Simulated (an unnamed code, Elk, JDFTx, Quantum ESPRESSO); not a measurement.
## How far PBE, LDA miss the measured bulk modulus

Computed bulk modulus (GPa) beside measured values. Moduli come from Birch-Murnaghan fits over scaled cells with fixed shape and fractions. Spin polarisation and spin-orbit coupling are off unless named.

- PBE: Quantum ESPRESSO (SSSP 1.3 efficiency PBE) for GaP, BAs, SiC; JDFTx (PseudoDojo-SR-PBE-0.5-standard) for BP; Elk (all-electron APW+lo, large basis) for BN; the unnamed code (all-electron LAPW, scalar-relativistic) for C; cutoffs 748 to 1034 eV for plane waves; k meshes of 512 to 2197 points
- LDA: Quantum ESPRESSO (PseudoDojo 0.4.1 SR LDA standard) for BAs, BP, SiC, BN; Elk (all-electron APW+lo, large basis) for GaP, C; cutoffs 1034 to 1143 eV for plane waves; k meshes of 512 to 2197 points

| crystal | measured | T (K) | source | PBE | LDA |
| --- | --- | --- | --- | --- | --- |
| GaP (F-43m) | 87.5 | - | [1] | 76.8 | 90.0 |
| BAs (F-43m) | 148 | - | [2] | 132.0 | 146.8 |
| BP (F-43m) | 174 | 300 | [3] | 161.2 | 174.7 |
| SiC (F-43m) | 228 | 300 | [4] | 212.9 | 228.2 |
| BN (F-43m) | 395 | 300 | [5] | 372.1 | 400.5 |
| C (Fd-3m) | 443 | - | [6] | 433.5 | 467.8 |

Measured values as reported or quoted in: [1] arxiv:1709.06667. [2] arxiv:1911.11281, doi:10.1063/1.5116025. [3] arxiv:1901.06272. [4] arxiv:1808.08201. [5] arxiv:1208.3664. [6] arxiv:1701.05631. A dash under T means that the source gives none. Most values rest on one paper, and a large miss can be the paper's sample or method.

**Question.** Which level comes closest to experiment over this set, and how do the others err?

**Answer.** LDA comes closest. Mean absolute errors: LDA 1.9, PBE 7.5 %; mean signed errors: PBE -7.5, LDA +1.6 %. The worst miss is PBE on GaP (-12.2 %). PBE: cells that are too large are too soft. LDA: LDA's cells are too small and hence too stiff. The runs are for a static lattice, while the measurements hold temperature and zero-point motion. LDA stands for any of its common fits to the electron gas. Columns can differ in programs, potentials, basis sets, cutoffs and task within a row, which adds scatter of its own. Where several set-ups ran one level, the entry is one near their median; a run lay far from it for BAs.

Both functionals reproduce the rise in stiffness from GaP to diamond. Short, strongly directional bonds between compact second-row atoms, whose 2p shell has no p core beneath it, resist compression far more than the longer bonds involving heavier atoms. PBE lies below LDA in every row because its gradient correction favours inhomogeneous densities, which weakens bonds and lengthens them, and the modulus falls steeply with volume.

LDA's advantage is not uniform: for diamond it overshoots and PBE is closer. Nor is LDA too stiff throughout, since BAs falls slightly below the measured value. PBE's relative deficit shrinks down the table, perhaps because gradient corrections matter more where larger cores overlap the valence density.

Zero-point and thermal motion normally soften a lattice, so including them would probably widen PBE's deficit while reducing LDA's excess for diamond. Overbinding and missing vibrational softening both raise the computed modulus, so they cannot cancel each other; the near-exact LDA values for BP and SiC would probably fall somewhat below the measured ones once vibrations were included.

Wall times with 2 atoms in the input: PBE equation of state in the unnamed code, 43 s on one thread. The times give a sense of scale. The hosts were shared, so the times are rough. The unnamed code was a development build. Quantum ESPRESSO was version 7.5.
